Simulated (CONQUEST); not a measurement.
Crystal: ZrGeS.

```xyz
6
Lattice="3.6260 0.0000 0.0000 0.0000 3.6260 0.0000 0.0000 0.0000 8.0190" Properties=species:S:1:pos:R:3 pbc="T T T"
Zr    0.0000    1.8130    2.2132
Zr    1.8130    0.0000    5.8058
Ge    1.8130    1.8130    0.0000
Ge    0.0000    0.0000    0.0000
S     0.0000    1.8130    4.9878
S     1.8130    0.0000    3.0312
```

- Program: CONQUEST 1.3
- Task: single point
- Functional: PBEsol
- Potentials or basis: PseudoDojo NC PBEsol, DZP, grid cutoff 120 Ha
- k mesh: 7 × 7 × 4
- Occupations: fermi-dirac, width 0.05 eV
- Spin: no spin polarisation

On this cell: pressure -0.5 GPa; largest force 0.258 eV/Å; band gap on the k mesh none (metal or under the smearing width).

The same run follows on a disturbed copy (atoms moved at random, drawn with an rms of 0.05 Å):

```
CELL_PARAMETERS angstrom
3.62600 0.00000 0.00000
0.00000 3.62600 0.00000
0.00000 0.00000 8.01900
ATOMIC_POSITIONS crystal
Zr 0.00128 0.49996 0.28075
Zr 0.49571 0.00004 0.72654
Ge 0.49627 0.49761 0.00347
Ge 0.01601 0.99691 0.99728
S 0.00390 0.50367 0.61634
S 0.49092 0.00351 0.37520
```

Task: What does the disturbed cell give?

Result: The energy (extrapolated to zero smearing) moves by +10.8 meV/atom; pressure -0.1 GPa; largest force 0.715 eV/Å; band gap on the k mesh none (metal or under the smearing width).

Forces in eV/Å, atoms in the order of the input:
```
Zr  -0.265  0.046 -0.662
Zr   0.357  0.039 -0.548
Ge   0.418 -0.002 -0.016
Ge  -0.641  0.029  0.303
S   -0.248 -0.064  0.361
S    0.338 -0.067  0.582
```

Stress tensor (GPa, compression positive):
```
 0.13 -0.02 -0.30
-0.02 -0.41  0.00
-0.30  0.00  0.11
```

The forces don't sum to zero, so they hold noise of the program's grid.

Caveats: the basis of atomic orbitals isn't converged, which shifts pressures, moduli and gaps.

Time and hardware: of two timed runs behind this (PBEsol single point), the shorter took 4.1 min of wall time and the longer 5.1 min, on one thread of Intel Xeon Platinum 8259CL (Skylake/Cascade Lake). Launch command: `OMP_NUM_THREADS=1 Conquest`. The hosts were shared with other jobs, which can slow a run.
